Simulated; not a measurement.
Here is an unrelaxed guess for Nb3AlC2.

```
CELL_PARAMETERS angstrom
-2.41190 2.41190 4.70207
2.41190 -2.41190 4.70207
2.41190 2.41190 -4.70207
ATOMIC_POSITIONS crystal
Al 0.00000 0.00000 0.00000
Nb 0.75000 0.25000 0.50000
Nb 0.25000 0.75000 0.50000
Nb 0.50000 0.50000 0.00000
C 0.17162 0.17162 0.00000
C 0.82838 0.82838 0.00000
```

Method: DFT PBE, scalar-relativistic, plane waves, PAW. Settings: cutoff 420 eV, Γ-centred mesh 6×6×6 on the computed 6-atom cell, Gaussian smearing of 0.10 eV; no spin polarisation.

The zero of energy is the elements' standard structures at the same level; no fitted shifts are applied.

Task: Estimate its pressure, forces and energy as it stands.

Result: The pressure is -15.8 GPa (the mean over three directions, positive in compression), the largest force is 11.96 eV/Å, and the energy is +1.37 eV/atom against the elements. The shortest distance is 1.61 Å.

Task: How much does it gain on relaxing, and where does it end?

Result: Relaxing gains about 1.6 eV/atom (the start's value is from the coarse mesh, so the gain is rough) in 17 ionic steps and ends at −0.20 eV/atom on the finer mesh. The symmetry stays I4/mmm (No. 139). The volume per atom shrinks by 19.8 %, from 18.2 to 14.6 Å³. The shortest distance goes from 1.61 Å (Al–C) to 2.13 Å (Nb–C). The ratio c/a of the conventional cell changes by a factor of 1.20. Conventional cell: a = 4.219 Å, c = 9.858 Å. Around Al lie 2 C at 2.77 Å, 4 Nb at 2.98 Å and 8 Nb at 3.24 Å; Nb on a site of symmetry -4m2 is surrounded by 4 C at 2.13 Å, 4 Nb at 2.98 Å, 4 Al at 3.24 Å and 4 Nb at 3.24 Å; C has 5 Nb at 2.13–2.16 Å and 1 Al at 2.77 Å; 1 more site not described.

The last run used a 12×12×12 mesh for its 6-atom cell and Gaussian smearing of 0.10 eV. The reference form of C is held partly by dispersion forces, which this level lacks. The relaxation can't lower the symmetry of the start. A structure relaxed within its symmetry needn't be a true minimum. Another cell of Nb3AlC2 relaxed alike, in P6_3/mmc (a Materials Project cell), lies 0.37 eV/atom lower, so this cell isn't the stable form at this level.

Wall time of the runs, where recorded: PBE single point (2 runs, 6 atoms), 8.5 to 28 s each; PBE cell relaxation (3 runs, 6 to 12 atoms), 98 s to 3.6 min each. They ran on one thread of Intel Xeon at 2.7 GHz. Launch command: `dft run input.yaml --threads 1 --pin off --max-ram 2560MiB --backend cpu --events-out ev --progress --plain --runs-dir out`. This isn't a like-for-like benchmark. The hosts were shared, so the times are rough. The program was a development build.
